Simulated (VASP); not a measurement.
The system is YPt3.

```
Y Pt
1.0
     4.12224    0.00000    0.00000
     0.00000    4.12224    0.00000
     0.00000    0.00000    4.12224
Y Pt
1 3
Direct
  0.00000 0.00000 0.00000
  0.00000 0.50000 0.50000
  0.50000 0.00000 0.50000
  0.50000 0.50000 0.00000
```

| Property | Result |
| --- | --- |
| Program | VASP 6.6.1 |
| Task | relaxation of cell and atoms |
| Functional | PBE |
| Dispersion | D3(BJ) |
| Potentials or basis | VASP PAW PBE potentials, release 64 (Y_sv, Pt) |
| Cutoff | 600 eV |
| k mesh | 10 × 10 × 10 |
| Occupations | gaussian, width 0.1 eV |
| Spin | no spin polarisation |

At the start: pressure -6.5 GPa; volume 17.51 Å³/atom.

How do energy, volume and symmetry change on relaxing?

Over 4 steps the energy falls by 13.8 meV/atom and the volume is 16.86 Å³/atom (-3.7 %); space group Pm-3m (No. 221, to 0.05 Å).

Step by step:
```tsv
step	energy change (eV)	largest force (eV/Å)	pressure (GPa)	volume (Å³)
1	0.0000	0.0000	-6.54	70.05
2	0.1400	0.0000	15.30	63.04
3	-0.0553	0.0000	-0.13	67.49
4	-0.0553	0.0000	0.01	67.44
```

Final structure:
```xyz
4
Lattice="4.0704 0.0000 0.0000 0.0000 4.0704 0.0000 0.0000 0.0000 4.0704" Properties=species:S:1:pos:R:3 pbc="T T T"
Y     0.0000    0.0000    0.0000
Pt    0.0000    2.0352    2.0352
Pt    2.0352    0.0000    2.0352
Pt    2.0352    2.0352    0.0000
```

Caveat: pairwise dispersion overbinds metals, which lowers pressure and volume.

Time and hardware: the PBE+D3(BJ) cell relaxation behind this (4 atoms in its input) took 4 min of wall time on one MPI rank of Intel Xeon Platinum 8559C (Emerald Rapids). Launch command: `mpirun -np 1 vasp_std > vasp.out`. The host was shared, so the time is rough.
